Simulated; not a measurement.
**MgTiO3, a database entry at a rescaled volume**

```xyz
10
Lattice="2.5284 1.4598 4.6352 -2.5284 1.4598 4.6352 0.0000 -2.9196 4.6352" Properties=species:S:1:pos:R:3 pbc="T T T"
Mg    0.0000    0.0000    4.9453
Mg    0.0000    0.0000    8.9604
Ti    0.0000    0.0000    2.0158
Ti    0.0000    0.0000   11.8900
O    -0.9861    1.5552    8.0618
O    -0.8538   -1.6316    8.0618
O     1.8399    0.0763    8.0618
O     0.9861   -1.5552    5.8440
O     0.8538    1.6316    5.8440
O    -1.8399   -0.0763    5.8440
```

Level: PBE, with U_eff = 4.95 eV on Ti d (all-electron-ortho-atomic projectors), no spin polarisation; 420 eV; 6×6×6 Γ-centred mesh; fermi-dirac occupations (width 0.1 eV); the program, fixed geometry.

Task: Which atom feels the largest force, and which way?

Result: The largest is on O5 (and as large on other atoms): 0.50 eV/Å, components (-0.17, -0.38, 0.28). It makes 167° with the line to a nearest neighbour, Ti4 at 1.87 Å, pointing away from it.

Task: Describe some of the short contacts.

Result: Ti–O at 1.87 Å: least valence density 0.92 e/Å³ and ELF 0.26 there. Mg–O at 2.05 Å: least valence density 0.29 e/Å³ and ELF 0.07 there, a closed-shell (ionic or weak) contact. Both are smooth PAW fields, read partly inside the augmentation spheres.

Task: What is the band gap?

Result: The gap is 4.19 eV, indirect (the least direct gap found is 4.21 eV).

Task: Give the Bader charges.

Result: Bader charges in e: Mg +1.74, Ti +2.37, O -1.37. In the mean Ti gives up most and O takes most.

Task: What is the character of the valence top and the conduction bottom?

Result: Within 0.7 eV of the edges, the states project mainly on O p (94 %) below the gap and on Ti d (83 %) and O p (13 %) above it.

Task: What does the stress say?

Result: The pressure is 7.6 GPa (compression positive), so with the atoms held at these fractions the cell would first expand. The principal stresses 6.0, 8.4, 8.4 GPa differ, so its shape would change too.

Origin: a database entry at a rescaled volume.

Run time: the run behind this (10 atoms in its input) took 1.7 min (wall time) on one thread (processor not recorded). The program was a development build.
